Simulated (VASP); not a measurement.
A run of VASP 6.6.1 is set up as follows.

The input INCAR:

```
ALGO     = Fast           # electronic algorithm
EDIFF    = 1E-7           # SCF threshold, eV
ENCUT    = 520            # plane-wave cutoff, eV
GGA      = PE             # functional
ISIF     = 2              # what is computed and relaxed
ISMEAR   = 0              # smearing method
LASPH    = T              # aspherical terms in the spheres
LCHARG   = T              # write CHGCAR
LELF     = T              # ELF
LREAL    = F              # projectors in reciprocal space
LVHAR    = T            
LWAVE    = F              # write WAVECAR
NBANDS   = 30             # bands
NELM     = 60             # most SCF steps
PREC     = Accurate       # precision mode
SIGMA    = 0.1            # smearing width, eV
```

Contents of KPOINTS:

```
k-points
0
Gamma
  12 12 12
```

File POSCAR:

```
Cu3Pd
1.0
    3.7192898467      0.0000000000      0.0000000000
    0.0000000000      3.7192898467      0.0000000000
    0.0000000000      0.0000000000      3.7192898467
Cu Pd
3 1
Direct
    0.0000000000      0.5000000000      0.5000000000
    0.5000000000      0.5000000000      0.0000000000
    0.5000000000      0.0000000000      0.5000000000
    0.0000000000      0.0000000000      0.0000000000
```

Potentials or basis: VASP PAW PBE potentials, release 64 (Cu, Pd).

The run is started by

```console
$ cat potpaw_PBE.64/Cu/POTCAR potpaw_PBE.64/Pd/POTCAR > POTCAR
$ mpirun -np 1 vasp_std > vasp.out
```

**Question.** What does it give for the pressure?

**Answer.** 0.4 GPa.

**Question.** Estimate the band gap on the k mesh.

**Answer.** None (metal or under the smearing width).

Cost: the PBE single point behind this (4 atoms in its input) took 1.8 min (wall time) on one MPI rank of Intel Xeon Platinum 8488C (Sapphire Rapids). The host was shared, so the time is rough.
